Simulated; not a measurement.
# BaSn: levels along high-symmetry lines

```
CELL_PARAMETERS angstrom
2.65500 -6.24250 0.00000
2.65500 6.24250 0.00000
0.00000 0.00000 4.65000
ATOMIC_POSITIONS crystal
Ba 0.86800 0.13200 0.75000
Ba 0.13200 0.86800 0.25000
Sn 0.57500 0.42500 0.75000
Sn 0.42500 0.57500 0.25000
```

Atoms are numbered in the order listed.

The cell is COD entry 2311052, as deposited and not checked against the literature; nothing was relaxed.

Spin–orbit coupling is left out, though it moves levels of the heavy atoms by tenths of an eV or more.

Level of theory: DFT, PBE, all-electron LAPW, scalar-relativistic.

Sampling and basis: a Γ-centred 8×8×8 k mesh, Fermi–Dirac smearing of 0.08 eV, basis error target 0.5 meV/atom, no spin polarisation.

Points in fractions of the reciprocal vectors of this cell: Γ (0, 0, 0), Y (-0.5, 0.5, 0), C0 (-0.295, 0.705, 0), Σ0 (0.295, 0.295, 0), Z (0, 0, 0.5), A0 (0.295, 0.295, 0.5), E0 (-0.295, 0.705, 0.5), T (-0.5, 0.5, 0.5). The path joins them by straight lines in the order Γ–Y–C0–Σ0–Γ–Z–A0–E0–T; legs that retrace an earlier one aren't tabulated. Energies are in eV from the Fermi level.

Q: Is there a gap?

A: none: bands cross the Fermi level, a metal.

Q: List the levels between -8 and 3 eV at the symmetry points.

A: 
Γ: -5.43, -1.54, -1.38, -1.00, -0.25, 0.69, 1.18, 1.79, 1.96, 2.70, 2.84, 2.95
Y: -5.54, -1.18, -1.15, -1.02, -0.38, 0.05, 1.45, 1.63, 1.70, 2.28, 2.29, 2.72
C0: -5.05, -2.55, -1.61, -1.19, -1.09, 0.69, 1.19, 1.34, 2.19, 2.29, 2.43
Σ0: -5.05, -2.55, -1.61, -1.19, -1.09, 0.69, 1.19, 1.34, 2.19, 2.29, 2.43
Z: -6.89 (×2), -2.08 (×2), -1.36 (×2), 0.14 (×2), 2.50 (×2)
A0: -6.94 (×2), -2.16 (×2), -0.75 (×2), 0.58 (×2), 2.15 (×2)
E0: -6.94 (×2), -2.16 (×2), -0.75 (×2), 0.58 (×2), 2.15 (×2)
T: -6.74 (×2), -2.64 (×2), -1.04 (×2), 0.74 (×2), 2.08 (×2), 2.13 (×2)

Timing: the run behind this (4 atoms in its input) needed 3.4 min (wall time) on one thread (processor not recorded). The program was a development build.
